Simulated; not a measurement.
Rb₂MgH₄: ⁸⁵Rb NMR of the central transition

Cell: a Materials Project structure (computed, not necessarily an observed phase), atoms as given.

Space group Pnma (No. 62); a = 8.7703, b = 8.2496, c = 10.6360 Å.

| site | Wyckoff | site symmetry | x | y | z |
| --- | --- | --- | --- | --- | --- |
| Rb1 | 4c | .m. | 0.9894 | 0.7500 | 0.7608 |
| Rb2 | 4c | .m. | 0.2437 | 0.2500 | 0.8332 |
| Mg | 4c | .m. | 0.2409 | 0.2500 | 0.4860 |
| H13 | 4c | .m. | 0.0499 | 0.2500 | 0.5579 |
| H14 | 4c | .m. | 0.0936 | 0.7500 | 0.0920 |
| H15 | 8d | 1 | 0.2435 | 0.5838 | 0.8648 |

One atom of each set is listed.

Level of theory: DFT, PBE, plane waves and PAW, scalar-relativistic, 420 eV cutoff, Γ-centred 3×4×3 k-points, Fermi–Dirac smearing 0.02 eV.

⁸⁵Rb has I = 5/2 and Q = 276.0 mb (Pyykkö 2018); at 14.1 T its Larmor frequency is ν₀ = 58.2 MHz. Only the quadrupole interaction is simulated: positions count from each site's isotropic chemical shift, and shift anisotropy, dipolar and J coupling are left out.

**Question.** Give C_Q, η, the quadrupolar product P_Q = |C_Q|(1 + η²/3)^½, the second-order isotropic shift and the breadth of the pattern (static powder) for each Rb site.

**Answer.** 

```
site         first shell  C_Q (MHz)     η  P_Q (MHz)  δ_QIS (ppm)  breadth (kHz)
 Rb1  4 H at 2.84–2.88 Å      -51.5  0.90       58.1        -5981           2603
 Rb2  6 H at 2.77–3.39 Å       26.4  0.87       29.5        -1548            673
```

δ_QIS = −(ν_Q²/30ν₀²)[I(I+1) − 3/4](1 + η²/3) × 10⁶ ppm with ν_Q = 3|C_Q|/[2I(2I−1)]; it falls as 1/B₀² in ppm, and the breadth as 1/B₀ in kHz.

Without spin–orbit coupling (the program notes it for Rb) the gradients can shift by some per cent, and by up to a factor of two, as the program warns.

Timing: the run behind this (28 atoms in its input) needed 84 s of wall time on one thread of Arm Neoverse V1. Launch command: `dft run input.yaml --threads 1 --pin off --max-ram 2560MiB --backend cpu --events-out ev --progress --plain --runs-dir out`. The host was shared with other jobs. The program was a development build.
